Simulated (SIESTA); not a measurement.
CaCl2 (Hydrophilite) under changes of volume

One of the cells (28.086 Å³/atom); the others are scaled copies at fixed shape and fractional positions:

```
CELL_PARAMETERS angstrom
6.24000 0.00000 0.00000
0.00000 6.43000 0.00000
0.00000 0.00000 4.20000
ATOMIC_POSITIONS crystal
Ca 0.50000 0.50000 0.50000
Ca 0.00000 0.00000 0.00000
Cl 0.22500 0.82500 0.50000
Cl 0.77500 0.17500 0.50000
Cl 0.72500 0.67500 0.00000
Cl 0.27500 0.32500 0.00000
```

| Item | Value |
| --- | --- |
| Program | SIESTA 5.4.2 |
| Functional | PBEsol |
| Potentials or basis | PseudoDojo 0.4 standard (PBEsol files) |
| Basis | DZP (energy shift 0.003 Ry; two zetas on semicore shells; d shell added on Ca) |
| Grid cutoff | 800 Ry |
| Energy shift | 0.003 Ry |
| k mesh | 4 × 3 × 4 |
| Occupations | fermi-dirac, width 0.05 eV |
| Spin | no spin polarisation |

```csv
volume (Å³/atom),energy over the lowest point (meV/atom),pressure (GPa),gap on the mesh (eV),largest force (eV/Å)
26.401,4.23,1.5,5.21,0.209
26.963,0.64,0.6,5.21,0.215
27.525,0.00,-0.2,5.20,0.222
28.086,2.02,-0.9,5.20,0.229
28.648,?,?,?,?
29.210,12.90,-2.1,5.18,0.244
29.771,21.31,-2.6,5.17,0.251
```

Q: What does the run at 28.648 Å³/atom give?

A: Energy over the lowest point 6.40 meV/atom; pressure -1.6 GPa; gap on the mesh 5.19 eV; largest force 0.237 eV/Å.

Worked out: A Birch-Murnaghan fit of order 3 (a polynomial in V^(-2/3)) to the other rows has its minimum at 27.37 Å³/atom with B0 = V·E''(V) = 38 GPa and B' = 4.3 at fixed shape and positions, which overstates the stiffness. It gives 6.39 meV/atom at 28.648 Å³/atom, against the run's 6.40, and -dE/dV = -1.6 GPa, against -1.6. A straight line through the other rows of the gap, of slope -0.344 eV per unit of ln V (its deformation potential), gives 5.19 eV, against the run's 5.19.

Energies are extrapolated to zero smearing.

Caveats: an odd mesh through Γ misses points on the zone boundary, where band edges often lie; the basis of atomic orbitals isn't converged, which shifts pressures, moduli and gaps.

Run times: 7 timed runs behind this (PBEsol single point; inputs of 6 atoms) needed 68 to 79 s of wall time each (median 74 s), on one thread of Arm Neoverse V1. Launch command of the longest: `siesta < CaCl2.fdf > CaCl2.out 2>&1`. The hosts were shared, so the times are rough.
